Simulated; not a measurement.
Set up this calculation, as the native input.

* Task: density of states
* Functional: PBEsol
* Potentials or basis: built-in PAW
* Cutoff: 420 eV (not typed: the program's choice for these potentials)
* k mesh: 6 × 6 × 6
* Occupations: fermi-dirac, width 0.05 eV
* Spin: no spin polarisation

The system is SrNbO3.

```
Nb Sr O
1.0
     4.06969    0.00000    0.00000
     0.00000    4.06969    0.00000
     0.00000    0.00000    4.06969
Nb Sr O
1 1 3
Cartesian
  0.0000 0.0000 0.0000
  2.0348 2.0348 2.0348
  2.0348 0.0000 0.0000
  0.0000 0.0000 2.0348
  0.0000 2.0348 0.0000
```

The cell comes from a database or a generator and needn't be the stable form of this composition.

One way to write it, as run:

input.yaml

```yaml
crystal:
  lattice:
    - [4.0696897567, 0.0, 0.0]
    - [0.0, 4.0696897567, 0.0]
    - [0.0, 0.0, 4.0696897567]
  atoms:
    - { symbol: Nb, position: [0.0, 0.0, 0.0] }
    - { symbol: Sr, position: [0.5, 0.5, 0.5] }
    - { symbol: O, position: [0.5, 0.0, 0.0] }
    - { symbol: O, position: [0.0, 0.0, 0.5] }
    - { symbol: O, position: [0.0, 0.5, 0.0] }
hamiltonian:
  xc: pbesol
  pseudopotentials: { kind: paw }
kpoints:
  mp_grid: { grid: [6, 6, 6] }
scf:
  occupations: { method: fermi_dirac, width: 0.05 }
  n_extra_bands: 12
output:
  forces: true
  stress: true
  eigenvalues: true
  dos: { projected: false, de: 0.05, nscf_kmesh: { grid: [9, 9, 9] } }
```

Potentials or basis: built-in PAW.

Launch:

```console
$ dft run input.yaml --threads 2 --pin off --max-ram 5632MiB --backend cpu --events-out ev --progress --plain --runs-dir out
```

It gave:

The pressure is -6.6 GPa and the band gap on the k mesh is none (metal or under the smearing width). The density of states at the Fermi level is 1.42 states/eV per cell.

Caveat: the pressure holds a Pulay correction of +0.6 GPa for the finite cutoff; an odd number of electrons without spin polarisation forces a metal; a magnetic or distorted state may lie lower; the PAW data sets come from PBE, with cores solved anew for the run's functional, which leaves a small shift of forces and pressure.

Wall time 2.6 s on 2 threads of AMD EPYC 7R13 Processor (Zen 3), on a shared host, peak memory 0.4 GiB.
